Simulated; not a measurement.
## Zn₃Ge: what symmetry allows forces and stress to be

```yaml
crystal:
  lattice:
    - [-1.88572, 1.88572, 3.86874]
    - [1.88572, -1.88572, 3.86874]
    - [1.88572, 1.88572, -3.86874]
  atoms:
    - { symbol: Zn, position: [0.73121, 0.23121, 0.50000] }
    - { symbol: Zn, position: [0.23121, 0.73121, 0.50000] }
    - { symbol: Zn, position: [0.52013, 0.52013, 0.00000] }
    - { symbol: Ge, position: [0.01746, 0.01746, 0.00000] }
```

All numbers below come from DFT PBE, scalar-relativistic, plane waves, PAW.

Cutoff 420 eV; k points 14×14×14 on the computed 4-atom cell (Γ-centred); Gaussian smearing, width 0.10 eV; no spin polarisation.

This distorted cell has space group I4mm, with 8 operations.

Without a calculation: in which directions can each atom feel a force?

A force must be left unchanged by every operation that keeps its atom in place, so it lies in the space that those operations leave fixed. Atoms that the group maps onto each other feel forces of one size.
| atom | site symmetry | operations at the site | equivalent to atom | allowed force (Cartesian) |
| --- | --- | --- | --- | --- |
| Zn1 | 2mm. | 4 | 1 | along (0.00, 0.00, 1.00) |
| Zn2 | 2mm. | 4 | 1 | along (0.00, 0.00, 1.00) |
| Zn3 | 4mm | 8 | 3 | along (0.00, 0.00, 1.00) |
| Ge4 | 4mm | 8 | 4 | along (0.00, 0.00, 1.00) |

That leaves 3 independent force components of 12, tied by 1 condition that the forces sum to zero, so 2 remain. A relaxation in this cell that keeps the symmetry moves the atoms in these directions alone.

And the stress tensor?

It must be invariant under the point group, which leaves 2 independent components: yz, xz, xy vanish; xx = yy.

Do the computed values obey this?

Yes. Forces (eV/Å):
```
Zn1  0.000  0.000  1.750
Zn2  0.000  0.000  1.750
Zn3  0.000  0.000 -1.620
Ge4  0.000  0.000 -1.881
```

Stress (GPa, compression positive, xx yy zz yz xz xy): 23.03 23.03 20.62 0.00 0.00 0.00. The program imposes the same operations on density, forces and stress, so this confirms the analysis and is no independent test of the calculation.

The PBE single point behind this (4 atoms in its input) needed 42 s of wall time on one thread (processor not recorded). The program was a development build.
